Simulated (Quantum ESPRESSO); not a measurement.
**TiAs under changes of volume**

One of the cells (17.663 Å³/atom); the others are scaled copies at fixed shape and fractional positions:

```
CELL_PARAMETERS angstrom
3.68019 0.00000 0.00000
-1.84009 3.18714 0.00000
0.00000 0.00000 6.02367
ATOMIC_POSITIONS crystal
As 0.33333 0.66667 0.25000
As 0.66667 0.33333 0.75000
Ti 0.00000 0.00000 0.00000
Ti 0.00000 0.00000 0.50000
```

The cell is a database's computed one.

```yaml
Program: Quantum ESPRESSO 7.5
Functional: PBEsol
Potentials_or_basis: GBRV 1.5 PBEsol
Cutoff: 612 eV
Density_cutoff: 4898 eV
k_mesh: 8 × 8 × 5
Occupations: fermi-dirac, width 0.05 eV
Spin: no spin polarisation
```

| volume (Å³/atom) | energy over the lowest point (meV/atom) | pressure (GPa) |
| --- | --- | --- |
| 16.603 | 9.12 | 5.1 |
| 16.957 | ? | ? |
| 17.310 | 0.00 | -0.7 |
| 17.663 | 4.33 | -3.2 |
| 18.017 | 13.79 | -5.4 |
| 18.370 | 27.85 | -7.3 |
| 18.723 | 46.02 | -9.1 |

What does the run at 16.957 Å³/atom give?

Energy over the lowest point 1.38 meV/atom; pressure 2.0 GPa.

Worked out: A Birch-Murnaghan fit of order 3 (a polynomial in V^(-2/3)) to the other rows has its minimum at 17.21 Å³/atom with B0 = V·E''(V) = 130 GPa and B' = 4.2 at fixed shape and positions, which overstates the stiffness. It gives 1.37 meV/atom at 16.957 Å³/atom, against the run's 1.38, and -dE/dV = 2.0 GPa, against 2.0.

Energies are extrapolated to zero smearing.

Time and hardware: 7 timed runs behind this (PBEsol single point; inputs of 4 atoms) needed 20 to 24 s of wall time each (median 22 s), on 2 MPI ranks of Arm Neoverse V2. Launch command: `OMP_NUM_THREADS=1 mpirun -n 2 pw.x -nk 2 -in pw.in > pw.out`. The hosts were shared, so the times are rough.
